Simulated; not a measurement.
Clean, relaxed (001) surface of Si2W, space group I4/mmm (No. 139) (top face towards +c; atoms held fixed, by place in the list: 1, 2, 3):

```xyz
6
Lattice="3.2025 0.0000 0.0000 0.0000 3.2025 0.0000 0.0000 0.0000 23.4949" Properties=species:S:1:pos:R:3 pbc="T T T"
Si    0.0000    0.0000    8.5000
W     1.6012    1.6012    9.7935
Si    0.0000    0.0000   11.0870
Si    1.6012    1.6012   12.3506
W     0.0000    0.0000   13.6362
Si    1.6012    1.6012   14.8932
```

The calculation used DFT PBEsol, scalar-relativistic, plane waves, PAW. Settings: cutoff 420 eV, Γ-centred mesh 9×9×1 on the computed 6-atom cell, Gaussian smearing of 0.10 eV; no spin polarisation. A dipole correction removes the field between periodic images along c.

The adsorption energy is E(slab + adsorbate) − E(slab) − E(free adsorbate, spin-polarised where open-shell). With the adsorbate the cell is lengthened along c to keep the vacuum.

(1) O (atom) is put on the top face (one adsorbate per 10.3 Å²) at each of these sites and relaxed. Order them from strongest to weakest binding.
A. hollow (over W) at (0.00, 0.00)
B. top (Si) at (0.50, 0.50)
C. bridge (Si-Si) at (0.00, 0.50)

Each end is the local minimum or symmetric point that its start leads to. The slab is only 6.5 Å thick, so the energies aren't converged with thickness.

For at least one of the starts the bottom face's work function also shifts by over 0.1 eV: the slab is too thin to screen the adsorbate, so the work functions aren't converged with thickness.

Spin polarisation was left out, and a magnetic state may lie lower.

Answers

(1) C (-6.09 eV), B (-5.37 eV), A (-4.76 eV).

Wall time of the runs, where recorded: PBEsol relaxation (4 runs, 6 to 7 atoms), 24 to 80 s each on one thread; PBEsol cell relaxation (3 atoms), 1.7 min on one thread; PBEsol single point, 2.3 min on 4 threads. They ran on various Intel Xeon processors (where recorded). This isn't a like-for-like benchmark. Some hosts were shared, so the times are rough. The program was a development build.
